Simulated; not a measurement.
# Mn2Ga2S5 (P-3m1): equation of state

An exercise on one series of results from a longer session: the logs are not shown, and one member is left open.

Program: an electronic-structure code. Level of theory: DFT PBE, scalar-relativistic, plane waves, PAW. These are calculated values, not measurements.

The runs add the D3(BJ) dispersion term to the functional named. Spin polarisation is switched off on purpose; where the compound carries moments, volume, stiffness and gap are then not the real material's.

**The system as given**

Symmetry: P-3m1, No. 164, trigonal system. Conventional cell: a = 3.550 Å, b = 3.550 Å, c = 14.134 Å, α = 90.00°, β = 90.00°, γ = 120.00°. Mn (site symmetry 3m) has 6 S at 2.25 to 2.41 Å as nearest neighbours. Ga (site symmetry 3m) has 4 S at 2.24 to 2.32 Å as nearest neighbours. Around S (site symmetry -3m) lie 6 Mn at 2.25 Å. Around S (site symmetry 3m) lie 1 Ga at 2.24 Å and 3 Mn at 2.41 Å. S (site symmetry 3m) has 3 Ga at 2.32 Å as nearest neighbours.

As a file:

```cif
data_structure
_symmetry_space_group_name_H-M 'P-3m1'
_symmetry_Int_Tables_number 164
_cell_length_a 3.5497
_cell_length_b 3.5497
_cell_length_c 14.1342
_cell_angle_alpha 90.000
_cell_angle_beta 90.000
_cell_angle_gamma 120.000
_cell_volume 154.24
loop_
_atom_site_label
_atom_site_type_symbol
_atom_site_symmetry_multiplicity
_atom_site_Wyckoff_symbol
_atom_site_fract_x
_atom_site_fract_y
_atom_site_fract_z
_atom_site_occupancy
Mn1 Mn 2 d 0.33333 0.66667 0.43508 1
Ga1 Ga 2 d 0.33333 0.66667 0.81370 1
S1 S 1 b 0.00000 0.00000 0.50000 1
S2 S 2 d 0.33333 0.66667 0.65530 1
S3 S 2 d 0.33333 0.66667 0.10946 1
```

An earlier run at PBE left this cell at 17.138 Å³/atom and 0.00 GPa (8×8×2 mesh).

Volume factors to run: 0.980, 1.020, 0.960, 1.040.

The first run:

File input.yaml:

```yaml
crystal:
  lattice:
    - [3.5259114076, 0.0, 0.0]
    - [-1.7629557038, 3.0535288504, 0.0]
    - [0.0, 0.0, 14.0393051949]
  atoms:
    - { symbol: Mn, position: [0.3333333333, 0.6666666667, 0.4350767099] }
    - { symbol: Mn, position: [0.6666666667, 0.3333333333, 0.5649232901] }
    - { symbol: Ga, position: [0.3333333333, 0.6666666667, 0.8136950797] }
    - { symbol: Ga, position: [0.6666666667, 0.3333333333, 0.1863049203] }
    - { symbol: S, position: [0.0, 0.0, 0.5] }
    - { symbol: S, position: [0.3333333333, 0.6666666667, 0.6552970027] }
    - { symbol: S, position: [0.6666666667, 0.3333333333, 0.3447029973] }
    - { symbol: S, position: [0.3333333333, 0.6666666667, 0.1094606215] }
    - { symbol: S, position: [0.6666666667, 0.3333333333, 0.8905393785] }
basis:
  ecutwfc: 420
  ecutrho_ratio: 4
kpoints:
  mp_grid: { grid: [8, 8, 2] }
hamiltonian:
  xc: pbe
  dispersion: d3bj
scf:
  occupations: { method: gaussian, width: 0.05 }
output:
  forces: true
  stress: true
  eigenvalues: true
relax:
  f_tol: 0.01
  max_steps: 40
  cell: { stress_tol: 0.1, fix: [volume] }
```

The run is started by

```console
$ dft run input.yaml --threads 2 --pin off --max-ram 5120MiB --backend cpu --events-out ev --progress --plain --runs-dir out
```

Steps of the session up to this table: At 0.980 of the relaxed volume; Volume × 1.020; At 0.960 of the relaxed volume; At 1.040 of the relaxed volume.

One of the session's tables, all rows but one given; the rest of the session is left out.

It belongs to the step «The fit». 

| volume (Å³/atom) | energy (meV/atom) | pressure (GPa) |
| --- | --- | --- |
| 16.452 | 5.43 | 2.77 |
| 16.795 | ? | ? |
| 17.138 | 0.00 | 0.00 |
| 17.480 | 0.96 | -0.84 |
| 17.823 | 3.33 | -1.31 |

Estimate the missing values for volume (Å³/atom) = 16.795.

Worked estimate for «energy (meV/atom)». A straight line through the neighbours (16.452, 5.43) and (17.138, 0.00) gives 5.43 + (0.00 − 5.43) × (16.795 − 16.452) / (17.138 − 16.452) = 2.71; a parabola fitted to 3 rows on both sides gives 1.49.

**Answer.** energy (meV/atom): 1.23; pressure (GPa): 1.21. In «energy (meV/atom)» the line misses by +1.48 and the parabola by +0.26.

Time and hardware: 5 of the runs behind this (inputs of 9 atoms) needed 22 to 30 s of wall time each (median 24 s), on 2 threads of Arm Neoverse V2. The hosts were shared, and the program was a development build.
